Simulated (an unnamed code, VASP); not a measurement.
This is a calculation of Mg3Sb for VASP 6.6.1.

The input INCAR:

```
SYSTEM = Mg3Sb
PREC = Accurate
ENCUT = 600
EDIFF = 1E-7
ISMEAR = -1
SIGMA = 0.05
LREAL = .FALSE.
LASPH = .TRUE.
NELM = 80
ALGO = Fast
ISIF = 3
LWAVE = .FALSE.
LCHARG = .FALSE.
IBRION = 2
NSW = 40
EDIFFG = -0.01
```

The input KPOINTS:

```
regular mesh
0
G
  5 5 5
  0 0 0
```

Contents of POSCAR:

```
Mg3Sb
1.0
    0.0000000000      3.6508170000      3.6508170000
    3.6508170000      0.0000000000      3.6508170000
    3.6508170000      3.6508170000      0.0000000000
Sb Mg
1 3
Direct
    0.5000000000      0.5000000000      0.5000000000
    0.7500000000      0.7500000000      0.7500000000
    0.2500000000      0.2500000000      0.2500000000
    0.0000000000      0.0000000000      0.0000000000
```

Potentials or basis: VASP PAW LDA potentials, release 64 (Sb, Mg).

Launch:

```sh
$ cat potpaw_LDA.64/Sb/POTCAR potpaw_LDA.64/Mg/POTCAR > POTCAR
$ mpirun -np 1 vasp_std > vasp.out
```

**Question.** Set up the same calculation for the unnamed code. Potentials there: unnamed-code PAW.

**Answer.** As run (the cutoff follows the program's own potentials):

Contents of input.yaml:

```yaml
crystal:
  lattice:
    - [0.0, 3.650817, 3.650817]
    - [3.650817, 0.0, 3.650817]
    - [3.650817, 3.650817, 0.0]
  atoms:
    - { symbol: Sb, position: [0.5, 0.5, 0.5] }
    - { symbol: Mg, position: [0.75, 0.75, 0.75] }
    - { symbol: Mg, position: [0.25, 0.25, 0.25] }
    - { symbol: Mg, position: [0.0, 0.0, 0.0] }
hamiltonian:
  xc: lda
  pseudopotentials: { kind: paw }
kpoints:
  mp_grid: { grid: [5, 5, 5] }
scf:
  occupations: { method: fermi_dirac, width: 0.05 }
output:
  forces: true
  stress: true
  eigenvalues: true
relax:
  f_tol: 0.01
  max_steps: 40
  cell: { stress_tol: 0.05 }
```

Potentials or basis: unnamed-code PAW.

Launch:

```bash
$ dft run input.yaml --threads 2 --pin off --max-ram 5632MiB --backend cpu --events-out ev --progress --plain --runs-dir out
```

Both were run:

|  | VASP | unnamed code | unnamed code less VASP |
| --- | --- | --- | --- |
| gap on the k mesh at the Fermi level, each at its own relaxed structure (eV) | none | none | - |
| relaxed volume (Å³/atom) | 22.32 | 22.45 | +0.128 |
| relaxed cell length with the largest relative difference (Å) | 5.017 | 5.026 | +0.0095 |
| energy change over the relaxation (meV/atom) | -19 | -16 | +3.0 |

A gap of «none» marks a metal or a gap that the smearing closes. The two sets of potentials don't hold the same shells in valence.

Caveats: the plane-wave basis is chosen anew once the cell has moved, so the energies of steps on either side of that aren't comparable (unnamed code); the PAW data sets come from PBE, with cores solved anew for the run's functional, which leaves a small shift of forces and pressure (unnamed code). Spin-orbit coupling is left out, which matters for the levels of Sb.

Time and hardware:

- unnamed code: 3.5 s of wall time on 2 threads of an Arm Neoverse V2, started by `dft run input.yaml --threads 2 --pin off --max-ram 5632MiB --backend cpu --events-out ev --progress --plain --runs-dir out`.

Each time is that of a single run on a host shared with other jobs, which can slow it. The unnamed code's time covers its whole relaxation, of 5 steps. The unnamed code was a development build. These times show the scale of the cost.
